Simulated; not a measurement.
# One atom moved along a line in Ti3C2

All numbers below come from an electronic-structure code, DFT r2SCAN, scalar-relativistic, plane waves, PAW. Settings: plane waves to 500 eV, k-mesh 12×12×4 (Γ-centred), Gaussian smearing 0.15 eV. No spin polarisation. Energies are free energies at this smearing, counted from the undisturbed cell; pressure is positive in compression.

Zero of the scan (relaxed at this level; it needn't be the usual structure):

```
Ti C
1.0
     3.06405    0.00000    0.00000
    -1.53202    2.65354    0.00000
     0.00000    0.00000   15.11852
Ti C
6 4
Direct
  0.33333 0.66667 0.84420
  0.66667 0.33333 0.34420
  0.66667 0.33333 0.15580
  0.33333 0.66667 0.65580
  0.00000 0.00000 0.00000
  0.00000 0.00000 0.50000
  0.66667 0.33333 0.91416
  0.33333 0.66667 0.41416
  0.66667 0.33333 0.58584
  0.33333 0.66667 0.08584
```

Atom 1 (Ti) is moved by x along the Cartesian unit vector (0.000, 0.000, 1.000); the cell and all other atoms stay fixed. The cell is metallic on the mesh throughout.

| x (Å) | ΔE (meV/cell) | force along x on the moved atoms (eV/Å) | pressure (GPa) |
| --- | --- | --- | --- |
| -0.6000 | 2395.3 | 6.89 | -3.8 |
| -0.4000 | 1176.9 | 5.25 | -3.9 |
| -0.2000 | 327.4 | 3.11 | -2.7 |
| 0.0000 | 0.0 | 0.00 | 0.0 |
| 0.2000 | 373.4 | ? | ? |
| 0.4000 | 1508.5 | -7.55 | 10.2 |
| 0.6000 | ? | ? | 16.9 |

**Question.** Give the withheld values.

**Answer.** force along x on the moved atoms (eV/Å) at x (Å) = 0.2000: -3.78; pressure (GPa) at x (Å) = 0.2000: 4.4; ΔE (meV/cell) at x (Å) = 0.6000: 3340.8; force along x on the moved atoms (eV/Å) at x (Å) = 0.6000: -10.39.

Time and hardware: 7 of the runs behind this (r2SCAN single point; inputs of 10 atoms) needed 20 to 23 s of wall time each (median 21 s), on 2 threads of AMD EPYC 7R43 (Zen 3) or Intel Xeon 6975P-C (Granite Rapids). Launch command: `dft run input.yaml --threads 2 --pin off --max-ram 5120MiB --backend cpu --events-out ev --progress --plain --runs-dir out`. The hosts were shared, and the program was a development build.
